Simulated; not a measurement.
# Ti2O: structure and electronic structure

What cell, bands and charges does Ti2O have, and do the methods agree? The runs shown use PAW, LAPW and crystal datasets. Its runs: cell and atoms relaxed (PAW); the reference run (LAPW, PAW and crystal datasets).

Method: DFT PBE, with the methods named in each step.

### 1 Starting point

Symmetry: P-3m1, No. 164, trigonal system. The conventional cell has a = 2.919 Å, b = 2.919 Å, c = 4.713 Å, α = 90.00°, β = 90.00°, γ = 120.00°. Ti (site symmetry 3m) has 3 O at 2.14 Å as nearest neighbours. Around O (site symmetry -3m) lie 6 Ti at 2.14 Å.

As a file:

```
Ti O
1.0
     2.91940    0.00000    0.00000
    -1.45970    2.52827    0.00000
     0.00000    0.00000    4.71300
Ti O
2 1
Cartesian
  1.4597 0.8428 1.3137
  0.0000 1.6855 3.3993
  0.0000 0.0000 0.0000
```

Atoms are numbered in the order of the input: Ti1, Ti2, O3.

### 2 Cell and atoms relaxed, PAW

input.yaml reads:

```yaml
crystal:
  lattice:
    - [2.9194, 0.0, 0.0]
    - [-1.4597, 2.5282745638, 0.0]
    - [0.0, 0.0, 4.713]
  atoms:
    - { symbol: Ti, position: [0.6666666667, 0.3333333333, 0.27874] }
    - { symbol: Ti, position: [0.3333333333, 0.6666666667, 0.72126] }
    - { symbol: O, position: [0.0, 0.0, 0.0] }
kpoints:
  mp_grid: { grid: [14, 14, 8] }
scf:
  occupations: { method: fermi_dirac, width: 0.05 }
hamiltonian:
  xc: pbe
  pseudopotentials: { kind: paw }
output:
  forces: true
  stress: true
  write_density: true
  write_potential: true
  elf: true
  volumetric_format: npy
relax:
  f_tol: 0.005
  max_steps: 50
  cell: {}
```

On the command line:

```console
> dft run input.yaml --threads 1 --pin off --max-ram 3072MiB --backend cpu --events-out ev --progress --plain --runs-dir out
```

The program printed, cut to the lines that bear on the results:

```text
[...]
Pseudopotentials: kind: paw
Pseudopotential: Ti, paw, valence charge 12, recommended cutoff 420 eV (normal)
Pseudopotential: O, paw, valence charge 6, recommended cutoff 420 eV (normal)
Functional definition: PBE
[...]
Crystal: 3 atoms, lattice volume = 34.787 Å³
Basis set: ecut = 420 eV, 687 PW (Γ), exchange–correlation on 40×40×64 points (8 copies of the dense FFT grid, shifted against one another)
Bands: 19, of which v1, the nominal top of the filled ones, is band 15 counted from 1 (14 counted from 0)
Symmetry: 12 space group operations
Space group: P-3m1 (ITA 164), of the structure as read, at distance tolerance 3.3e-5 Å
k-points: 168 of 1568
[...]
SCF iter   1: F=—  HF=-5569.580241 eV  |F-HF|=—  |Δ(HF+E_count)|=         —  Δρ=7.64e-3  dr2=2.39e-2  ethr=1.77e-3  ⟨swp⟩=4.2  Hψ=11942  notcnv=0
[...]
relax step   1: F+E_penalty+E_count = -5569.57525958 eV  Δ(F+E_penalty+E_count) = +0.000e0 eV  max|allowed force component| = 1.102e0 eV/Å  Δτ_max = 0.0000 Å  P = +11.904 GPa  Ω = 34.787 Å³  (7 SCF iters, dr2 threshold 1.00e-7 eV, accepted)
[...]
relax step   4: F+E_penalty+E_count = -5569.70255497 eV  Δ(F+E_penalty+E_count) = -1.272e-3 eV  max|allowed force component| = 1.126e-2 eV/Å  Δτ_max = 0.0011 Å  P = -0.103 GPa  Ω = 36.903 Å³  energy of the carried Pulay correction = -4.690e-3 eV  (6 SCF iters, dr2 threshold 3.00e-7 eV, accepted)
[...]
relax step   5: F+E_penalty+E_count = -5569.70264760 eV  Δ(F+E_penalty+E_count) = -9.264e-5 eV  max|allowed force component| = 1.664e-3 eV/Å  Δτ_max = 0.0011 Å  P = -0.043 GPa  Ω = 36.888 Å³  energy of the carried Pulay correction = -4.657e-3 eV  (6 SCF iters, dr2 threshold 1.08e-7 eV, accepted)
[...]
SCF iter   5: F=-5569.702674 eV  HF=-5569.702674 eV  |F-HF|=3.00e-11  |Δ(HF+E_count)|=  2.52e-10  Δρ=1.60e-6  dr2=4.15e-10  ethr=3.72e-11  ⟨swp⟩=3.0  Hψ=5952  notcnv=0
```

### 3 More of the same log: cell and atoms relaxed, PAW files

Output, continued, cut to the lines that bear on the results:

```text
SCF iter   6: F=-5569.702674 eV  HF=-5569.702674 eV  |F-HF|=5.46e-12  |Δ(HF+E_count)|=  1.10e-10  Δρ=2.97e-7  dr2=1.87e-11  ethr=1.38e-12  ⟨swp⟩=4.0  Hψ=15848  notcnv=0
[...]
relax step   6: F+E_penalty+E_count = -5569.70267393 eV  Δ(F+E_penalty+E_count) = -2.632e-5 eV  max|allowed force component| = 1.843e-4 eV/Å  Δτ_max = 0.0003 Å  P = +0.000 GPa  Ω = 36.878 Å³  energy of the carried Pulay correction = -4.636e-3 eV  (6 SCF iters, accepted)
[...]
relax step   8: F+E_penalty+E_count = -5569.70879513 eV  Δ(F+E_penalty+E_count) = +6.764e-5 eV  max|allowed force component| = 4.735e-5 eV/Å  Δτ_max = 0.0001 Å  P = +0.005 GPa  Ω = 36.929 Å³  energy of the carried Pulay correction = -1.101e-4 eV  (6 SCF iters, dr2 threshold 1.78e-7 eV, accepted)
[...]
--- Band table (eV; the first three rows and the last of 168) ---
  k-point 0: bands = ["-42.1465", "-42.0287", "-18.7749", "-18.1683", "-18.1683", "-18.0875", "-18.0875", "-18.0797", "-5.9940", "7.4835", "9.0716", "9.0716", "11.3614", "14.9505", "15.2828", "15.6258", "15.6258", "16.1636", "16.1636"]
[...]
--- Relaxed structure (7 steps of the walk, 7 accepted, 2 SCFs on fresh bases) ---
  F+E_penalty+E_count = -5569.70889046 eV   max|allowed force component| = 2.309e-5 eV/Å   (the final SCF, on the basis selected at the relaxed cell)
  cell:  # Å, volume = 36.9293 Å³
    - [2.9792574513579253, -3.652881105837233e-33, 1.491851301277748e-17]
    - [-1.4896287256789627, 2.580112637290045, -7.459256506388738e-18]
    - [2.4084041867964505e-17, -6.519842347118487e-33, 4.804234444094986]
  atoms:
    - { symbol: Ti, position: [0.6666666666666666, 0.3333333333333333, 0.2661325808692083] }
    - { symbol: Ti, position: [0.3333333333333333, 0.6666666666666666, 0.7338674191307919] }
    - { symbol: O, position: [-1.392032754976286e-34, 4.97257808646043e-35, -7.418412301374843e-68] }
```

Run time: 41 s. Hardware: 1 thread of Intel Xeon Platinum 8488C (Sapphire Rapids), shared host; peak memory 0.45 GiB.

The steps of the relaxation:

```csv
step,energy from step 1 (eV/cell),largest force component (eV/Å),pressure (GPa),volume (Å³)
1,0.0000,1.1022,11.90,34.79
2,-0.0973,0.3228,-4.13,37.81
3,-0.1260,0.0346,-1.10,37.10
4,-0.1273,0.0113,-0.10,36.90
5,-0.1274,0.0017,-0.04,36.89
6,-0.1274,0.0002,0.00,36.88
7,-0.1336,0.0009,0.26,36.88
8,-0.1335,0.0000,0.00,36.93
9,-0.1336,0.0000,0.01,36.93
```

Step 1 is the start. Steps 7, 9 repeat the geometry before on a plane-wave basis chosen anew for that cell, so the energy can jump there without any move; the table keeps such jumps.

| input's cell | before | after | change |
| --- | --- | --- | --- |
| a (Å) | 2.919 | 2.979 | +2.1 % |
| b (Å) | 2.919 | 2.979 | +2.1 % |
| c (Å) | 4.713 | 4.804 | +1.9 % |
| volume (Å³/atom) | 11.60 | 12.31 | +6.2 % |

The largest move, 0.06 Å, apart from the change of the cell, is shared by several atoms, Ti2 among them.

In short: pressure 0.01 GPa; no gap.

### 4 The relaxed cell, LAPW

input.yaml reads:

```yaml
crystal:
  lattice:
    - [2.9792574514, 0.0, 0.0]
    - [-1.4896287257, 2.5801126373, 0.0]
    - [0.0, 0.0, 4.8042344441]
  atoms:
    - { symbol: Ti, position: [0.6666666667, 0.3333333333, 0.2661325809] }
    - { symbol: Ti, position: [0.3333333333, 0.6666666667, 0.7338674191] }
    - { symbol: O, position: [0.0, 0.0, 0.0] }
kpoints:
  mp_grid: { grid: [14, 14, 8] }
  band_path:
    path:
      - [0.0, 0.0, 0.0]
      - [0.5, 0.0, 0.0]
      - [0.3333333333, 0.3333333333, 0.0]
      - [0.0, 0.0, 0.0]
      - [0.0, 0.0, 0.5]
      - [0.5, 0.0, 0.5]
      - [0.3333333333, 0.3333333333, 0.5]
      - [0.0, 0.0, 0.5]
      - [0.5, 0.0, 0.5]
    npoints: 14
scf:
  occupations: { method: fermi_dirac, width: 0.05 }
hamiltonian:
  xc: pbe
  pseudopotentials: { kind: all_electron, lapw: { basis_error: 0.0005 } }
output:
  forces: true
  stress: true
  eigenvalues: true
  populations: true
```

On the command line:

```console
> dft run input.yaml --threads 1 --pin off --max-ram 3072MiB --backend cpu --events-out ev --progress --plain --runs-dir out
```

The program printed:

```text
Ti: projections on atomic orbitals take those of the free atom 1s2 2s2 2p6 3s2 3p6 3d2 4s2, of charge +0.00 (hamiltonian.pseudopotentials.projection_atoms)
O: projections on atomic orbitals take those of the free atom 1s2 2s2 2p4, of charge +0.00 (hamiltonian.pseudopotentials.projection_atoms)
LAPW: plane waves up to 9.839 Å⁻¹, error target 5.0e-4 eV per atom; small_component_spin mean_spin; O in spheres of 0.993 Å, 8 of its electrons in bands, Dirac shells []; Ti in spheres of 1.150 Å, 20 of its electrons in bands, Dirac shells []
Engine: dft
Pseudopotentials: kind: all_electron
Pseudopotential: Ti, LAPW, valence charge 20, Koelling and Harmon's equation, gaussian nucleus
Pseudopotential: O, LAPW, valence charge 8, Koelling and Harmon's equation, gaussian nucleus
Functional definition: PBE
  parameter kappa = 0.804
  parameter beta = 0.06672455060314922
  exchange = pbe_x(kappa = kappa, mu = beta*pi^2/3)
  correlation = pbe_c(beta = beta)
Crystal: 3 atoms, lattice volume = 36.929 Å³
Basis set: ecut = 368.863249214731 eV, 603 PW (Γ), exchange–correlation at level 2
Bands: 29, of which v1, the nominal top of the filled ones, is band 24 counted from 1 (23 counted from 0)
Symmetry: 12 space group operations
Space group: P-3m1 (ITA 164), of the structure as read, at distance tolerance 3.3e-5 Å
k-points: 168 of 1568
Non-local potential: Ti, projectors of the file, none
Non-local potential: O, projectors of the file, none
Initial density: superposition of atomic densities (chi_scale 0.1, normalization cell, long waves kept (reshape's long-wave potential 0.18 eV rms))
Initial wavefunctions: plane waves of lowest kinetic energy (no species holds an atomic orbital)
Functional: x = pbe(κ = 0.804, μ = 0.2195149727645171), c = pbe(β = 0.06672455060314922)
iter 1 solved again at ethr=5.19e-3 eV; its pass at ethr=1.00e-1 eV (dr2=2.49e0 eV) is discarded
SCF iter   1: F=—  HF=-48519.410067 eV  |F-HF|=—  |Δ(HF+E_count)|=         —  Δρ=7.93e-2  dr2=2.49e0  ethr=5.19e-3  ⟨swp⟩=2.0  Hψ=29694  notcnv=0
preconditioner: auto → Kerker (q_TF=auto, 2.850 Å⁻¹)  [metal: Δε(μ)=0.048 eV  Ē_g=9.453 eV  σ=0.050 eV  W_gap=0.23  n_scr=22 (ndim 8)  ℏωp=22.9 eV  f_vac=0.000  D(μ)=0.71/eV (n_scr^D=2)]
SCF iter   2: F=—  HF=-48518.330734 eV  |F-HF|=—  |Δ(HF+E_count)|=    1.08e0  Δρ=2.58e-2  dr2=8.02e-1  ethr=5.19e-3  ⟨swp⟩=3.0  Hψ=15548  notcnv=0
SCF iter   3: F=—  HF=-48518.085033 eV  |F-HF|=—  |Δ(HF+E_count)|=   2.46e-1  Δρ=2.72e-2  dr2=4.67e-1  ethr=1.67e-3  ⟨swp⟩=2.3  Hψ=15700  notcnv=0
SCF iter   4: F=—  HF=-48518.009090 eV  |F-HF|=—  |Δ(HF+E_count)|=         —  Δρ=7.68e-3  dr2=7.71e-2  ethr=9.73e-4  ⟨swp⟩=2.0  Hψ=14785  notcnv=0
the basis was enlarged: its passes take 1004.8 KiB over the memory plan, 1 of 1 planned eigensolver slots
SCF iter   5: F=—  HF=-48517.991672 eV  |F-HF|=—  |Δ(HF+E_count)|=   1.74e-2  Δρ=4.55e-3  dr2=1.48e-2  ethr=1.61e-4  ⟨swp⟩=3.0  Hψ=16184  notcnv=0
iter 6 solved again at ethr=2.45e-6 eV; its pass at ethr=3.08e-5 eV (dr2=1.18e-3 eV) is discarded
SCF iter   6: F=—  HF=-48517.986418 eV  |F-HF|=—  |Δ(HF+E_count)|=   5.25e-3  Δρ=1.16e-3  dr2=1.17e-3  ethr=2.45e-6  ⟨swp⟩=2.0  Hψ=25993  notcnv=0
SCF iter   7: F=—  HF=-48517.985880 eV  |F-HF|=—  |Δ(HF+E_count)|=   5.38e-4  Δρ=5.30e-4  dr2=1.66e-4  ethr=2.44e-6  ⟨swp⟩=3.0  Hψ=15684  notcnv=0
SCF iter   8: F=—  HF=-48517.985811 eV  |F-HF|=—  |Δ(HF+E_count)|=   6.85e-5  Δρ=3.70e-4  dr2=8.37e-5  ethr=3.45e-7  ⟨swp⟩=2.0  Hψ=15180  notcnv=0
SCF iter   9: F=—  HF=-48517.985783 eV  |F-HF|=—  |Δ(HF+E_count)|=   2.84e-5  Δρ=1.45e-4  dr2=1.34e-5  ethr=1.74e-7  ⟨swp⟩=2.1  Hψ=15210  notcnv=0
SCF iter  10: F=—  HF=-48517.985778 eV  |F-HF|=—  |Δ(HF+E_count)|=   5.09e-6  Δρ=1.64e-5  dr2=1.20e-7  ethr=2.79e-8  ⟨swp⟩=2.3  Hψ=15234  notcnv=0
SCF iter  11: F=-48517.985778 eV  HF=-48517.985778 eV  |F-HF|=7.47e-9  |Δ(HF+E_count)|=   2.68e-8  Δρ=4.11e-6  dr2=7.06e-9  ethr=2.51e-10  ⟨swp⟩=2.4  Hψ=15269  notcnv=0
SCF 1 converged in 11 iterations: F = -48517.985778 eV  dr2 = 7.06e-9
NSCF: frozen V_eff on 113 k-points
SCF converged after 11 iterations
Free energy (F): -48517.985778 eV
Harris-Foulkes:  -48517.985778 eV  (|F-HF|=7.47e-9)
Internal energy: -48517.977265 eV  (E = F + TS)
E sigma→0 (E₀):  -48517.981521 eV
Entropy (-TS):   -0.008513 eV (-2.838 meV/atom)
Fermi energy:    15.489589 eV
--- Per-component energies (eV) ---
  E_band       = -8384.874002
  E_kinetic    = 48962.847151
  E_xc         = -2530.648507
  E_electrostatic = -94950.175910  (all electrons and nuclei)
  E_smearing   = -0.008513  (= −TS)
  E_closure    = 0.000000  (closes the sum)
  E_atoms      = -48494.145604  (free atoms, spherical and without spin; not in F)
  Σ components = -48517.985778   (vs F -48517.985778, Δ=0.00e0)
  Basis errors (estimates in eV, not in F): energy 1.7e-4 per atom: plane waves 1.4e-4 (7.9e-5 summed), levels above the bands 7.2e-15, relativity 1.8e-8, radial functions 2.2e-5, core shells 7.9e-12; eigenvalues (radial functions only) 3.9e-7; not estimated: angular momenta, meshes, grids; target (lapw.basis_error) 5.0e-4; muffin-tin radii O 0.993 Å, Ti 1.150 Å
--- Forces (eV/Å), atoms counted from 1 ---
  atom   1  Ti     0.00000000     0.00000000    -0.00401807
  atom   2  Ti    -0.00000000     0.00000000     0.00401807
  atom   3  O      0.00000000    -0.00000000     0.00000000
  max |Σ_I F_I| component: 5.78e-19 eV/Å
--- Stress (GPa, compression-positive) ---
        0.005676       0.000000      -0.000000
        0.000000       0.005676      -0.000000
       -0.000000       0.000000      -0.003102
  P = ⅓ Tr σ = 0.0028 GPa (0.028 kbar)
--- Band table (eV; the first three rows and the last of 168) ---
  k-point 0: bands = ["-515.9361", "-515.9361", "-492.9803", "-423.2106", "-423.2106", "-423.2086", "-423.2086", "-423.2086", "-423.2086", "-41.7432", "-41.6255", "-18.3719", "-17.7663", "-17.7663", "-17.6853", "-17.6853", "-17.6769", "-5.5854", "7.8899", "9.4784", "9.4784", "11.7672", "15.3578", "15.6869", "16.0299", "16.0299", "16.5701", "16.5701", "16.5809"]
  k-point 1: bands = ["-515.9361", "-515.9361", "-492.9803", "-423.2106", "-423.2106", "-423.2086", "-423.2086", "-423.2086", "-423.2086", "-41.7393", "-41.6294", "-18.3469", "-17.7641", "-17.7641", "-17.7047", "-17.6874", "-17.6874", "-5.5777", "7.8213", "9.4689", "9.4689", "11.9536", "15.0956", "15.9509", "15.9774", "15.9774", "16.4648", "16.4648", "16.8608"]
  k-point 2: bands = ["-515.9361", "-515.9361", "-492.9803", "-423.2106", "-423.2106", "-423.2086", "-423.2086", "-423.2086", "-423.2086", "-41.7286", "-41.6404", "-18.2753", "-17.7830", "-17.7583", "-17.7583", "-17.6933", "-17.6933", "-5.5590", "7.6698", "9.4463", "9.4463", "12.4458", "14.7245", "15.8082", "15.8082", "16.2962", "16.6914", "16.6914", "17.1448"]
  k-point 167: bands = ["-515.9361", "-515.9361", "-492.9803", "-423.2106", "-423.2106", "-423.2086", "-423.2086", "-423.2086", "-423.2086", "-41.6135", "-41.6100", "-18.1797", "-18.1728", "-18.0563", "-18.0491", "-17.7713", "-17.7660", "-5.1116", "7.7961", "8.1135", "8.6698", "14.2045", "14.6766", "14.7375", "16.2670", "16.7983", "16.9742", "18.0643", "18.2900"]
--- Löwdin populations: 3 sites ---
  site symbol       q [e]
     0     Ti     21.5137
     1     Ti     21.5137
     2      O      8.7333
  spilling = 0.004604 (of n_electrons = 52.000000)
```

It took 72 s on 1 thread of Intel Xeon Platinum 8488C (Sapphire Rapids), shared host; peak memory 0.86 GiB.

Read from it: pressure 0.00 GPa; no gap; largest force 0.004 eV/Å.

At the corners of the path (eV, zero at the Fermi level):

```csv
point,band 21,band 22,band 23,band 24,band 25,band 26,band 27
Γ,-6.01,-3.72,-0.13,0.20,0.54,0.54,1.08
M,-6.43,-2.55,-1.30,-0.55,1.17,1.69,2.73
K,-6.74,-1.74,-1.21,-1.21,1.50,1.50,2.13
Γ,-6.01,-3.72,-0.13,0.20,0.54,0.54,1.08
A,-6.07,-1.82,-1.63,0.12,0.12,1.20,1.89
L,-6.36,-1.60,-1.25,-0.58,-0.29,1.00,2.60
H,-6.82,-1.28,-0.77,-0.77,1.11,1.11,1.34
A,-6.07,-1.82,-1.63,0.12,0.12,1.20,1.89
L,-6.36,-1.60,-1.25,-0.58,-0.29,1.00,2.60
```

### 5 The relaxed cell, PAW

input.yaml reads:

```yaml
crystal:
  lattice:
    - [2.9792574514, 0.0, 0.0]
    - [-1.4896287257, 2.5801126373, 0.0]
    - [0.0, 0.0, 4.8042344441]
  atoms:
    - { symbol: Ti, position: [0.6666666667, 0.3333333333, 0.2661325809] }
    - { symbol: Ti, position: [0.3333333333, 0.6666666667, 0.7338674191] }
    - { symbol: O, position: [0.0, 0.0, 0.0] }
kpoints:
  mp_grid: { grid: [14, 14, 8] }
scf:
  occupations: { method: fermi_dirac, width: 0.05 }
hamiltonian:
  xc: pbe
  pseudopotentials: { kind: paw }
output:
  forces: true
  stress: true
  eigenvalues: true
  populations: true
```

On the command line:

```console
> dft run input.yaml --threads 1 --pin off --max-ram 3072MiB --backend cpu --events-out ev --progress --plain --runs-dir out
```

The program printed, cut to the lines that bear on the results:

```text
[...]
Pseudopotentials: kind: paw
Pseudopotential: Ti, paw, valence charge 12, recommended cutoff 420 eV (normal)
Pseudopotential: O, paw, valence charge 6, recommended cutoff 420 eV (normal)
Functional definition: PBE
[...]
Crystal: 3 atoms, lattice volume = 36.929 Å³
Basis set: ecut = 420 eV, 701 PW (Γ), exchange–correlation on 40×40×72 points (8 copies of the dense FFT grid, shifted against one another)
Bands: 19, of which v1, the nominal top of the filled ones, is band 15 counted from 1 (14 counted from 0)
Symmetry: 12 space group operations
Space group: P-3m1 (ITA 164), of the structure as read, at distance tolerance 3.3e-5 Å
k-points: 168 of 1568
[...]
SCF iter   1: F=—  HF=-5569.712449 eV  |F-HF|=—  |Δ(HF+E_count)|=         —  Δρ=7.20e-3  dr2=1.81e-2  ethr=1.77e-3  ⟨swp⟩=4.2  Hψ=11959  notcnv=0
[...]
E sigma→0 (E₀):  -5569.704635 eV
Entropy (-TS):   -0.008511 eV (-2.837 meV/atom)
Fermi energy:    15.084450 eV
[...]
--- Forces (eV/Å), atoms counted from 1 ---
  atom   1  Ti     0.00000000     0.00000000     0.00004692
  atom   2  Ti     0.00000000    -0.00000000    -0.00004692
  atom   3  O      0.00000000    -0.00000000     0.00000000
[...]
--- Stress (GPa, compression-positive) ---
        0.006928       0.000000      -0.000000
       -0.000000       0.006928      -0.000000
       -0.000000       0.000000       0.005913
  P = ⅓ Tr σ = 0.0066 GPa (0.066 kbar)
--- Band table (eV; the first three rows and the last of 168) ---
  k-point 0: bands = ["-42.1464", "-42.0286", "-18.7749", "-18.1683", "-18.1683", "-18.0875", "-18.0875", "-18.0797", "-5.9939", "7.4835", "9.0716", "9.0716", "11.3614", "14.9505", "15.2829", "15.6258", "15.6258", "16.1636", "16.1636"]
[...]
--- Löwdin populations: 3 sites ---
  site symbol       q [e]
     0     Ti     11.5152
     1     Ti     11.5152
     2      O      6.7166
  spilling = 0.008432 (of n_electrons = 30.000000)
```

It took 5.2 s on 1 thread of Intel Xeon Platinum 8488C (Sapphire Rapids), shared host; peak memory 0.44 GiB.

In short: pressure 0.01 GPa; no gap.

### 6 The relaxed cell, crystal datasets

Edit input.yaml of step 5 so:

```diff
@@ -15,3 +15,3 @@
   xc: pbe
-  pseudopotentials: { kind: paw }
+  pseudopotentials: { kind: all_electron, datasets: crystal }
 output:
@@ -20,2 +20,2 @@
   eigenvalues: true
-  populations: true
+  efg: { contact_densities: true }
```

On the command line:

```console
> dft run input.yaml --threads 1 --pin off --max-ram 3072MiB --backend cpu --events-out ev --progress --plain --runs-dir out
```

The program printed, cut to the lines that bear on the results:

```text
[...]
band count auto-derived: 25 (N_el = 30.0; filled up to band 15; 19 by the electrons, moments and atoms)
[...]
Pseudopotentials: kind: all_electron
Pseudopotential: Ti, paw, valence charge 12, recommended cutoff 380 eV (normal), Koelling and Harmon's equation, gaussian nucleus
Pseudopotential: O, paw, valence charge 6, recommended cutoff 380 eV (normal), Koelling and Harmon's equation, gaussian nucleus
Functional definition: PBE
[...]
Crystal: 3 atoms, lattice volume = 36.929 Å³
Basis set: ecut = 380 eV, 615 PW (Γ), exchange–correlation on 40×40×64 points (8 copies of the dense FFT grid, shifted against one another)
Bands: 25, of which v1, the nominal top of the filled ones, is band 15 counted from 1 (14 counted from 0)
Symmetry: 12 space group operations
Space group: P-3m1 (ITA 164), of the structure as read, at distance tolerance 3.3e-5 Å
k-points: 168 of 1568
[...]
  atom   1  Ti     0.00000000     0.00000000    -0.00378681
  atom   2  Ti     0.00000000    -0.00000000     0.00378681
  atom   3  O     -0.00000000     0.00000000     0.00000000
[...]
--- Stress (GPa, compression-positive) ---
        0.005680      -0.000000      -0.000000
        0.000000       0.005680      -0.000000
       -0.000000       0.000000      -0.001890
  P = ⅓ Tr σ = 0.0032 GPa (0.032 kbar)
--- PAW observables at the nuclei: V_zz in 10²¹ V/m², potentials from the cell's mean, atoms counted from 1 ---
  atom   1  Ti V_zz =    -0.742278   η = 0.0000   by run symmetry: allowed
            electrostatic potential = -2532.452058 V   contact ρ = 56833.123776 e/Å³
  atom   2  Ti V_zz =    -0.742278   η = 0.0000   by run symmetry: allowed
            electrostatic potential = -2532.452058 V   contact ρ = 56833.123776 e/Å³
  atom   3  O  V_zz =    -0.867778   η = 0.0000   by run symmetry: allowed
            electrostatic potential = -626.743865 V   contact ρ = 2157.317868 e/Å³
--- Band table (eV; the first three rows and the last of 168) ---
[... band rows left out ...]
[...]
```

It took 29 s on 1 thread of Intel Xeon Platinum 8488C (Sapphire Rapids), shared host; peak memory 0.84 GiB.

This run gives: pressure 0.00 GPa; no gap; largest force 0.004 eV/Å; Vzz Ti1 -0.74 (η = 0.00), O3 -0.87 (η = 0.00) (10²¹ V/m²).

### 7 The series in one table

| run | pressure (GPa) | largest force (eV/Å) | Vzz Ti1 (10²¹ V/m²) | Vzz O3 (10²¹ V/m²) | SCF cycles, all passes |
| --- | --- | --- | --- | --- | --- |
| Relaxed cell, LAPW | 0.00 | 0.004 | – | – | 11 |
| Relaxed cell, PAW | 0.01 | 0.000 | – | – | 7 |
| Relaxed cell, crystal datasets | 0.00 | 0.004 | -0.74 | -0.87 | 10 |

### 8 Summary of results

| quantity | value |
| --- | --- |
| volume, relaxed (PAW) | 12.310 Å³/atom, P-3m1 |
| gap (LAPW) | none |

In words: Relaxing changes the volume by +6.2 %, to 12.31 Å³/atom. Bands cross the Fermi level: the crystal is a metal at this level. PAW lies less than 0.01 GPa from LAPW in pressure.
